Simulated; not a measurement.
**How the functional moves the response of Ag (P6_3/mmc) (r²SCAN, PBEsol)**

```yaml
crystal:
  lattice:
    - [2.90290, 0.00000, 0.00000]
    - [-1.45145, 2.51398, 0.00000]
    - [0.00000, 0.00000, 4.75132]
  atoms:
    - { symbol: Ag, position: [0.33333, 0.66667, 0.25000] }
    - { symbol: Ag, position: [0.66667, 0.33333, 0.75000] }
```

This cell (17.34 Å³ an atom) was relaxed by PAW under r²SCAN, and each functional gets its own cell relaxed so. Quantity: elastic moduli (Hill averages, relaxed ions; θ_D from sound speeds over directions). The structure is a database entry and needn't be the stable phase.

Runs: (1) r²SCAN, all-electron LAPW, scalar-relativistic; k mesh 16×16×10, strains of ±0.005, Fermi-Dirac smearing of 0.100 eV, basis error target 1 meV/atom. (2) PBEsol, all-electron LAPW, scalar-relativistic; k mesh 18×18×10, strains of ±0.008, Fermi-Dirac smearing of 0.080 eV, basis error target 1 meV/atom.

Under r²SCAN: B = 103 GPa, G = 29.6 GPa, C11 = 144 GPa, C33 = 164 GPa, C44 = 26.0 GPa, ν = 0.368, θ_D = 218 K.

Which way does PBEsol move the volume, and by how much?

a = 2.866, c = 4.694 Å, 16.70 Å³ an atom: 3.7 % smaller.

What does PBEsol give for these quantities?

| quantity | r²SCAN | PBEsol | change |
| --- | --- | --- | --- |
| B | 103 GPa | 118 GPa | +15 % |
| G | 29.6 GPa | 30.3 GPa | +2 % |
| C11 | 144 GPa | 165 GPa | +14 % |
| C33 | 164 GPa | 190 GPa | +16 % |
| C44 | 26.0 GPa | 23.6 GPa | -9 % |
| ν | 0.368 | 0.381 | +3 % |
| θ_D | 218 K | 219 K | under 1 % |

Keep in mind: responses of metals move with mesh and smearing; elastic stability says nothing of phonons or of other phases.

Wall time of the runs with 2 atoms in the input: PBEsol elastic-constant run, 8 min on one thread of AMD EPYC 9R45 (Zen 5); r2SCAN elastic-constant run, 51 min on one thread of Arm Neoverse V2. Launch command: `dft run input.yaml --threads 1 --pin off --max-ram 2560MiB --backend cpu --events-out ev --progress --plain --runs-dir out`. This isn't a like-for-like benchmark. The hosts were shared with other jobs. The program was a development build.
